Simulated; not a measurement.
# YOF: a faulty run and its cure

Intended: YOF, PBE, plane waves and PAW. The input:

```yaml
crystal:
  lattice:
    - [7.2419416377, 0.0, 0.0]
    - [0.0, 7.2419416377, 0.0]
    - [0.0, 0.0, 10.2926974906]
  atoms:
    - { symbol: "Y", position: [0.5, 0.0, 0.71147552] }
    - { symbol: "Y", position: [0.0, 0.5, 0.28852448] }
    - { symbol: O, position: [0.0, 0.0, 0.5] }
    - { symbol: O, position: [0.5, 0.5, 0.5] }
    - { symbol: F, position: [0.5, 0.5, 0.0] }
    - { symbol: F, position: [0.0, 0.0, 0.0] }
basis:
  ecutwfc: 420
kpoints:
  mp_grid: { grid: [4, 4, 2] }
hamiltonian:
  xc: pbe
scf:
  occupations: { method: gaussian, width: 0.1 }
  max_iter: 83
output:
  forces: true
  stress: true
  eigenvalues: true
```

Command:

```bash
dft run input.yaml --threads 1 --pin off --max-ram 2560MiB --backend cpu --events-out ev --progress --plain --runs-dir out
```

The program printed (HF is the Harris–Foulkes energy, dr2 the density residual in eV):

```text
band count auto-derived: 34, from the close of a first SCF at 30 (N_el = 48.0; filled up to band 24; 30 by the electrons, moments and atoms)
Pseudopotential: Y, paw, valence charge 11, recommended cutoff 420 eV (normal)
Pseudopotential: O, paw, valence charge 6, recommended cutoff 420 eV (normal)
Pseudopotential: F, paw, valence charge 7, recommended cutoff 420 eV (normal)
Crystal: 6 atoms, lattice volume = 539.808 Å³
Basis set: ecut = 420 eV, 10491 PW (Γ), exchange–correlation on 100×100×144 points (8 copies of the dense FFT grid, shifted against one another)
Bands: 30, of which v1, the nominal top of the filled ones, is band 24 counted from 1 (23 counted from 0)
Symmetry: 16 space group operations
Space group: P4/nmm (ITA 129), of the structure as read, at distance tolerance 8.1e-5 Å
k-points: 12 of 32
Initial density: superposition of atomic densities, corrected by the library's trained network
SCF iter   1: HF=-10430.085151 eV  Δρ=2.02e-2  dr2=5.32e0
SCF iter   2: HF=-10503.767658 eV  Δρ=3.27e-1  dr2=1.33e3  recentre
SCF iter   3: HF=-10429.832702 eV  Δρ=1.82e-2  dr2=4.92e0
SCF iter   4: HF=-10429.565999 eV  Δρ=1.19e-2  dr2=2.56e0
   ...
SCF iter  22: HF=-10429.188291 eV  Δρ=4.52e-6  dr2=2.08e-7
SCF iter  23: HF=-10429.188291 eV  Δρ=4.66e-6  dr2=2.47e-7
SCF iter  24: F=-10429.188291 eV  HF=-10429.188291 eV  Δρ=2.52e-6  dr2=7.56e-8
SCF 1, on 30 bands, converged in 24 iterations: F = -10429.188291 eV; the run's SCF on all bands comes behind
The result of the SCF on 30 bands, without a stress, told ahead of the SCF on all bands, whose result is the run's:
SCF converged after 24 iterations
Free energy (F): -10429.188291 eV
E sigma→0 (E₀):  -10429.185042 eV
Entropy (-TS):   -0.006498 eV (-1.083 meV/atom)
Fermi energy:    -2.867972 eV
--- Forces (eV/Å), atoms counted from 1 ---
  atom   1  Y      0.00000000     0.00000000    -0.55593770
  atom   2  Y      0.00000000     0.00000000     0.55593770
  atom   3  O      0.00000000     0.00000000    -0.00000000
  atom   4  O      0.00000000     0.00000000     0.00000000
  atom   5  F      0.00000000     0.00000000    -0.00000000
  atom   6  F      0.00000000     0.00000000     0.00000000
```

**Question.** The run finished without an error. What is wrong all the same?

**Answer.** The fault is lattice vectors in bohr read as angstrom. Every length is 1.89 times too long, so the atoms are nearly free. The cure is the vectors in angstrom.

The change to the input (which also takes the mesh and smearing and iteration limit of the reference run):

```diff
 crystal:
   lattice:
-    - [7.2419416377, 0.0, 0.0]
-    - [0.0, 7.2419416377, 0.0]
-    - [0.0, 0.0, 10.2926974906]
+    - [3.83226895, 0.0, 0.0]
+    - [0.0, 3.83226895, 0.0]
+    - [0.0, 0.0, 5.44665878]
 kpoints:
-  mp_grid: { grid: [4, 4, 2] }
+  mp_grid: { grid: [6, 6, 4] }
 scf:
-  occupations: { method: gaussian, width: 0.1 }
-  max_iter: 83
+  occupations: { method: gaussian, width: 0.02 }
```

The mended run converges, with a largest force of 0.070 eV/Å, a gap on the mesh of 5.15 eV. The faulty run's energy lay 5.40 eV per atom higher.

Time of the mended run: 3.4 s on 1 thread of Intel(R) Xeon(R) Platinum 8488C (Sapphire Rapids), with other jobs on the host, peak memory 0.42 GiB.